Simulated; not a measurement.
# ZrSe2 (P-3m1): a series of runs

Runs on ZrSe2. Level: PBEsol. Tasks: band structure.

Everything below comes from runs of the program. Logs are shortened: lines on timing, memory, paths and dates and some standing lists are left out, and cuts for length are marked.

**Experimental background.**

“Stress-Tuned Optical Transitions in Layered 1T-MX2 (M= Hf, Zr, Sn; X= S, Se) Crystals”, 2022, arxiv:2210.12074 quotes, for a bulk crystal of ZrSe2: band gap 1.2 eV (indirect).

The results are compared with them further down.

**1. Starting point**

Symmetry: P-3m1, No. 164, trigonal system. Conventional cell: a = 3.798 Å, b = 3.798 Å, c = 6.192 Å, α = 90.00°, β = 90.00°, γ = 120.00°. Zr (site symmetry -3m) is surrounded by 6 Se at 2.68 Å. Around Se (site symmetry 3m) lie 3 Zr at 2.68 Å.

**2. Band structure, PBEsol**

The input, input.yaml:

```yaml
crystal:
  lattice:
    - [3.798, 0.0, 0.0]
    - [-1.899, 3.2891644836, 0.0]
    - [0.0, 0.0, 6.192]
  atoms:
    - { symbol: Zr, position: [0.0, 0.0, 0.0] }
    - { symbol: Se, position: [0.6666666667, 0.3333333333, 0.75] }
    - { symbol: Se, position: [0.3333333333, 0.6666666667, 0.25] }
kpoints:
  mp_grid: { grid: [8, 8, 5] }
  band_path:
    path:
      - [0.0, 0.0, 0.0]
      - [0.5, 0.0, 0.0]
      - [0.3333333333, 0.3333333333, 0.0]
      - [0.0, 0.0, 0.0]
      - [0.0, 0.0, 0.5]
      - [0.5, 0.0, 0.5]
      - [0.3333333333, 0.3333333333, 0.5]
      - [0.0, 0.0, 0.5]
    npoints: 10
scf:
  occupations: { method: fermi_dirac, width: 0.05 }
hamiltonian:
  xc: pbesol
  pseudopotentials:
    kind: all_electron
    lapw: { basis_error: 0.002 }
    relativity: none
output:
  forces: true
  stress: true
  eigenvalues: true
```

Potentials or basis: all-electron LAPW, non-relativistic.

Run with:

```
$ dft run input.yaml --threads 2 --pin off --max-ram 8192MiB --backend cpu --events-out ev --progress --plain --runs-dir out
```

Standard output:

```text
Warning: RAYON_NUM_THREADS=2 ignored (pool sized by the plan → 2); use --threads N
LAPW: plane waves up to 7.533 Å⁻¹, error target 2.0e-3 eV per atom; Se in spheres of 1.326 Å, 24 of its electrons in bands, Dirac shells []; Zr in spheres of 1.358 Å, 28 of its electrons in bands, Dirac shells [] (how accurate: hamiltonian.pseudopotentials.lapw.basis_error, Limitations)
Engine: dft, x86_64-unknown-linux-gnu
Pseudopotentials: kind: all_electron
Pseudopotential: Zr, LAPW, valence charge 28, lapw/all_electron/none/Zr, Schrödinger's equation, point nucleus
Pseudopotential: Se, LAPW, valence charge 24, lapw/all_electron/none/Se, Schrödinger's equation, point nucleus
Functional definition: PBEsol
  exchange = pbesol_x
  correlation = pbesol_c
Crystal: 3 atoms, lattice volume = 77.352 Å³
Basis set: ecut = 216.21097535954974 eV, 573 PW (Γ), exchange–correlation at level 2
Bands: 46, of which v1, the nominal top of the filled ones, is band 38 counted from 1 (37 counted from 0)
Symmetry: 12 space group operations
Space group: P-3m1 (ITA 164), of the structure as read, at distance tolerance 4.3e-5 Å
k-points: 40 of 320
Non-local potential: Zr, projectors of the file, none
Non-local potential: Se, projectors of the file, none
Initial density: superposition of atomic densities (chi_scale 0.1, normalization cell, long waves kept (reshape's long-wave potential 0.17 eV rms))
Initial wavefunctions: plane waves of lowest kinetic energy (no species holds an atomic orbital)
Functional: x = pbesol(κ = 0.804, μ = 0.12345679012345678), c = pbesol(β = 0.046)
iter 1 solved again at ethr=1.49e-3 eV; its pass at ethr=1.00e-1 eV (dr2=1.13e0 eV) is discarded
SCF iter   1: F=—  HF=-226897.343933 eV  |F-HF|=—  |Δ(HF+E_count)|=         —  Δρ=3.06e-2  dr2=1.14e0  ethr=1.49e-3  ⟨swp⟩=2.0  Hψ=11485  notcnv=0
preconditioner: auto → Resta (q_TF=auto, 2.720 Å⁻¹)  ε∞=4.0  [insulator: Δε(μ)=0.758 eV  Ē_g=9.701 eV  σ=0.050 eV  W_gap=1.00  n_scr=22 (ndim 8)  ℏωp=16.9 eV  f_vac=0.146  D(μ)=0.00/eV (n_scr^D=0)  ε∞_Penn≈4.0]
SCF iter   2: F=—  HF=-226897.000274 eV  |F-HF|=—  |Δ(HF+E_count)|=   3.44e-1  Δρ=1.41e-2  dr2=3.63e-1  ethr=1.49e-3  ⟨swp⟩=2.1  Hψ=5803  notcnv=0
SCF iter   3: F=—  HF=-226896.948623 eV  |F-HF|=—  |Δ(HF+E_count)|=   5.17e-2  Δρ=9.20e-3  dr2=1.04e-1  ethr=4.78e-4  ⟨swp⟩=2.5  Hψ=5818  notcnv=0
iter 4 solved again at ethr=8.39e-6 eV; its pass at ethr=1.37e-4 eV (dr2=6.38e-3 eV) is discarded
SCF iter   4: F=—  HF=-226896.929386 eV  |F-HF|=—  |Δ(HF+E_count)|=         —  Δρ=2.13e-3  dr2=6.38e-3  ethr=8.39e-6  ⟨swp⟩=2.0  Hψ=9315  notcnv=0
the basis was enlarged: its passes take 143.2 KiB over the memory plan, 2 of 2 planned eigensolver slots
SCF iter   5: F=—  HF=-226896.931144 eV  |F-HF|=—  |Δ(HF+E_count)|=   1.76e-3  Δρ=6.14e-4  dr2=5.07e-4  ethr=8.39e-6  ⟨swp⟩=2.0  Hψ=5490  notcnv=0
SCF iter   6: F=—  HF=-226896.931091 eV  |F-HF|=—  |Δ(HF+E_count)|=   5.31e-5  Δρ=2.88e-4  dr2=8.00e-5  ethr=6.67e-7  ⟨swp⟩=2.0  Hψ=5488  notcnv=0
SCF iter   7: F=—  HF=-226896.931167 eV  |F-HF|=—  |Δ(HF+E_count)|=   7.61e-5  Δρ=9.82e-5  dr2=1.30e-5  ethr=1.05e-7  ⟨swp⟩=3.0  Hψ=5657  notcnv=0
SCF iter   8: F=—  HF=-226896.931186 eV  |F-HF|=—  |Δ(HF+E_count)|=   1.84e-5  Δρ=2.54e-5  dr2=8.25e-7  ethr=1.71e-8  ⟨swp⟩=3.0  Hψ=5740  notcnv=0
SCF iter   9: F=—  HF=-226896.931187 eV  |F-HF|=—  |Δ(HF+E_count)|=   1.29e-6  Δρ=8.54e-6  dr2=9.27e-8  ethr=1.09e-9  ⟨swp⟩=3.0  Hψ=5735  notcnv=0
SCF iter  10: F=-226896.931187 eV  HF=-226896.931187 eV  |F-HF|=5.12e-9  |Δ(HF+E_count)|=   7.97e-8  Δρ=2.89e-6  dr2=1.54e-8  ethr=1.22e-10  ⟨swp⟩=3.0  Hψ=5734  notcnv=0
SCF 1 converged in 10 iterations: F = -226896.931187 eV  dr2 = 1.54e-8
NSCF: frozen V_eff on 71 k-points
SCF converged after 10 iterations
Free energy (F): -226896.931187 eV
Harris-Foulkes:  -226896.931187 eV  (|F-HF|=5.12e-9)
Internal energy: -226896.930135 eV  (E = F + TS)
E sigma→0 (E₀):  -226896.930661 eV
Entropy (-TS):   -0.001052 eV (-0.351 meV/atom)
Fermi energy:    9.683976 eV
--- Per-component energies (eV) ---
  E_band       = -6682.262487
  E_kinetic    = 226751.735259
  E_xc         = -7639.882863
  E_electrostatic = -446008.782530  (all electrons and nuclei)
  E_smearing   = -0.001052  (= −TS)
  E_closure    = 0.000000  (closes the sum)
  E_atoms      = -226877.282278  (free atoms, spherical and without spin; not in F)
  Σ components = -226896.931187   (vs F -226896.931187, Δ=0.00e0)
  Basis errors (estimates in eV, not in F): energy 8.6e-4 per atom: plane waves 7.6e-4 (4.4e-4 summed), levels above the bands 2.1e-73, relativity 0.0e0, radial functions 9.3e-5, core shells 2.7e-6; eigenvalues (radial functions only) 2.4e-6; not estimated: angular momenta, meshes, grids; target (lapw.basis_error) 2.0e-3; muffin-tin radii Se 1.326 Å, Zr 1.358 Å
--- Forces (eV/Å), atoms counted from 1 ---
  atom   1  Zr    -0.00000000     0.00000000     0.00000000
  atom   2  Se     0.00000000     0.00000000    -0.15280623
  atom   3  Se     0.00000000    -0.00000000     0.15280623
  max |Σ_I F_I| component: 9.25e-18 eV/Å
--- Stress (GPa, compression-positive) ---
       -1.311830       0.000000       0.000000
       -0.000000      -1.311830      -0.000000
        0.000000      -0.000000       0.540450
  P = ⅓ Tr σ = -0.6944 GPa (-6.944 kbar)
--- Band table (eV; the first three rows and the last of 40) ---
  k-point 0: bands = ["-298.4748", "-298.4748", "-298.4706", "-190.0280", "-190.0280", "-162.8869", "-162.8869", "-162.8849", "-162.8642", "-162.8642", "-135.4199", "-135.4199", "-135.4171", "-135.4171", "-135.4171", "-135.4171", "-38.7381", "-38.7381", "-38.7380", "-38.7380", "-38.7324", "-38.7322", "-38.7304", "-38.7304", "-38.7303", "-38.7303", "-37.2077", "-17.3673", "-17.2509", "-17.2509", "-3.1727", "-1.8488", "4.8943", "6.7653", "6.7653", "9.5110", "9.5110", "9.5511", "10.4328", "10.4328", "11.0026", "13.7715", "13.7715", "14.6170", "14.6549", "18.4242"]
  k-point 1: bands = ["-298.4748", "-298.4748", "-298.4706", "-190.0280", "-190.0280", "-162.8869", "-162.8869", "-162.8849", "-162.8642", "-162.8642", "-135.4199", "-135.4199", "-135.4171", "-135.4171", "-135.4171", "-135.4171", "-38.7382", "-38.7382", "-38.7380", "-38.7380", "-38.7324", "-38.7322", "-38.7304", "-38.7304", "-38.7303", "-38.7303", "-37.2077", "-17.3674", "-17.2509", "-17.2509", "-3.0963", "-1.9716", "5.1843", "6.7807", "6.7807", "8.8214", "9.4510", "9.4510", "10.4237", "10.4237", "11.2825", "13.9047", "13.9047", "14.7324", "15.2063", "18.5114"]
  k-point 2: bands = ["-298.4748", "-298.4748", "-298.4706", "-190.0280", "-190.0280", "-162.8869", "-162.8869", "-162.8849", "-162.8642", "-162.8642", "-135.4199", "-135.4199", "-135.4171", "-135.4171", "-135.4171", "-135.4171", "-38.7382", "-38.7382", "-38.7379", "-38.7379", "-38.7323", "-38.7322", "-38.7305", "-38.7305", "-38.7302", "-38.7302", "-37.2077", "-17.3676", "-17.2509", "-17.2509", "-2.9261", "-2.2136", "5.8644", "6.8065", "6.8065", "7.7129", "9.3572", "9.3572", "10.4084", "10.4084", "11.4730", "14.1315", "14.1315", "15.0214", "16.2346", "18.4061"]
  k-point 39: bands = ["-298.4748", "-298.4748", "-298.4706", "-190.0280", "-190.0280", "-162.8869", "-162.8869", "-162.8849", "-162.8642", "-162.8642", "-135.4199", "-135.4199", "-135.4171", "-135.4171", "-135.4171", "-135.4171", "-38.7427", "-38.7381", "-38.7381", "-38.7380", "-38.7320", "-38.7320", "-38.7302", "-38.7302", "-38.7301", "-38.7300", "-37.1843", "-17.4137", "-17.3582", "-17.3142", "-2.0231", "-1.8539", "5.5413", "5.8445", "6.5905", "7.1169", "7.4301", "7.8063", "10.9231", "11.6976", "11.7947", "13.7889", "14.6166", "16.3125", "17.2360", "17.7068"]
```

bands.tsv:

```text
# k_distance	band_0	band_1	band_2	band_3	band_4	band_5	band_6	band_7	band_8	band_9	band_10	band_11	band_12	band_13	band_14	band_15	band_16	band_17	band_18	band_19	band_20	band_21	band_22	band_23	band_24	band_25	band_26	band_27	band_28	band_29	band_30	band_31	band_32	band_33	band_34	band_35	band_36	band_37	band_38	band_39	band_40	band_41	band_42	band_43	band_44	band_45
[... 83 lines left out ...]
5.726312	-308.158791	-308.158791	-308.154543	-199.712023	-199.712023	-172.570860	-172.570860	-172.568908	-172.548202	-172.548202	-145.103884	-145.103884	-145.101085	-145.101085	-145.101085	-145.101085	-48.422194	-48.422194	-48.421888	-48.421888	-48.416276	-48.416238	-48.414464	-48.414464	-48.414224	-48.414224	-46.891716	-27.051620	-26.934831	-26.934831	-12.568773	-11.950704	-3.626687	-2.872954	-2.872954	-2.221544	-0.342476	-0.342476	0.721639	0.721639	1.808718	4.487959	4.487959	5.393903	6.792640	8.503567
```

Run time: 36 s. Hardware: 2 threads of Intel Xeon at 2.50GHz (Skylake/Cascade Lake), shared host; peak memory 0.42 GiB.

Results:

* Free energy: -226896.9312 eV
* Pressure: -0.7 GPa
* Largest force: 0.153 eV/Å
* Band gap on the k mesh: 0.29 eV, indirect (least direct gap 0.88 eV)
* Band gap along the path: 0.23 eV, indirect (least direct gap 0.88 eV)

Forces on the atoms (eV/Å):
```
Zr   0.000  0.000  0.000
Se   0.000  0.000 -0.153
Se   0.000  0.000  0.153
```

Levels at the corners of the path, in eV from the valence-band top:
| point | band 36 | band 37 | band 38 | band 39 | band 40 | band 41 |
| --- | --- | --- | --- | --- | --- | --- |
| Γ | -0.05 | -0.05 | -0.01 | 0.87 | 0.87 | 1.44 |
| M | -2.57 | -2.15 | -1.36 | 0.48 | 2.31 | 2.71 |
| K | -2.33 | -2.33 | -1.73 | 1.54 | 2.45 | 2.45 |
| Γ | -0.05 | -0.05 | -0.01 | 0.87 | 0.87 | 1.44 |
| A | -2.10 | -0.22 | -0.22 | 0.85 | 0.85 | 1.93 |
| L | -2.56 | -1.04 | -0.96 | 0.23 | 2.30 | 2.68 |
| H | -2.37 | -2.03 | -2.03 | 1.60 | 2.04 | 2.04 |
| A | -2.10 | -0.22 | -0.22 | 0.85 | 0.85 | 1.93 |

Caveat: relativity is left out, which matters for the heavier elements; this functional lacks dispersion, which binds the layers, so the pressure and a relaxed spacing across them are unreliable.

(Part 1 of 2 ends here.)
